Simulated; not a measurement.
## Mg6NbSb under changes of volume

One of the cells (21.385 Å³/atom); the others are scaled copies at fixed shape and fractional positions:

```
Sb Nb Mg
1.0
     5.04406    0.00000    0.00000
     0.00000    3.17349    5.34384
     0.00000   -3.17349    5.34384
Sb Nb Mg
1 1 6
Direct
  0.50000 0.67285 0.67285
  0.00000 0.83223 0.83223
  0.50000 0.16634 0.16634
  0.50000 0.67082 0.16049
  0.50000 0.16049 0.67082
  0.00000 0.33470 0.33470
  0.00000 0.83685 0.32572
  0.00000 0.32572 0.83685
```

The cell comes from a database or a generator and needn't be the stable form of this composition.

- Program: an electronic-structure code
- Functional: PBE
- Potentials or basis: built-in PAW
- Cutoff: 420 eV (not typed: the program's choice for these potentials)
- k mesh: 5 × 5 × 5
- Occupations: fermi-dirac, width 0.05 eV
- Spin: no spin polarisation

```csv
volume (Å³/atom),energy over the lowest point (meV/atom),pressure (GPa),largest force (eV/Å)
20.102,13.17,3.7,0.079
20.530,5.33,2.3,0.114
20.957,1.05,1.0,0.163
21.385,0.00,-0.1,0.208
21.813,1.85,-1.2,0.248
22.241,?,?,?
22.668,13.17,-2.9,0.319
```

Question: What does the run at 22.241 Å³/atom give?

Answer: Energy over the lowest point 6.33 meV/atom; pressure -2.1 GPa; largest force 0.285 eV/Å.

Worked out: A Birch-Murnaghan fit of order 3 (a polynomial in V^(-2/3)) to the other rows has its minimum at 21.32 Å³/atom with B0 = V·E''(V) = 55 GPa and B' = 4.1 at fixed shape and positions, which overstates the stiffness. It gives 6.33 meV/atom at 22.241 Å³/atom, against the run's 6.33, and -dE/dV = -2.1 GPa, against -2.1.

Energies are extrapolated to zero smearing.

Run times: 7 timed runs behind this (PBE single point; inputs of 8 atoms) took 3.7 to 4 s of wall time each (median 3.9 s), on 4 threads of Arm Neoverse V2. Launch command: `dft run input.yaml --threads 4 --pin off --max-ram 10240MiB --backend cpu --events-out ev --progress --plain --runs-dir out`. The hosts were shared with other jobs. The program was a development build.
